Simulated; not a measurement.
BaIn2: energy along a strain

BaIn2, Imma, a = 5.329 Å, b = 8.629 Å, c = 8.703 Å. The structure is a Materials Project entry; whether it is the stable form wasn't checked. The program: PBE, PAW, 420 eV, Γ-centred 10×10×10 mesh on 6 atoms, Gaussian smearing 0.15 eV; no spin polarisation. Cell vectors (Å): -2.664 4.315 4.351; 2.664 -4.315 4.351; 2.664 4.315 -4.351. The cell is strained by x per cent times the pattern (0 0 1 0 0 0) in the order xx yy zz yz xz xy (engineering shears), with fractional coordinates held. y is the free energy over the start, V0 = 33.350 Å³/atom.

```tsv
x (%)	y (meV/atom)
-2.00	2.35
-1.00	0.58
0.00	0.00
0.50	0.12
1.50	?
2.00	1.94
```

Task: Fit y = c1 x + c2 x² + c3 x³ to the other rows, get the stiffness along the pattern, and predict the missing energy.

Result: Least squares on the rows shown. y = −0.02388 x + 0.5363 x² − 0.01966 x³. The clamped-ion stiffness p·C·p = 2 × 5.363 eV × 160.2 / 33.350 Å³ = 52 GPa, which is C33 in these axes; c1 is there for the stress left in the start, which by itself gives a slope of -0.03 meV/atom per %. At x = 1.50 the fit asked for gives 1.10 meV/atom. The run gave 1.10 meV/atom, the same to the digits shown.

Cost: 6 runs of about 9.7 core-minutes in all, on Arm Neoverse V1 (shared hosts).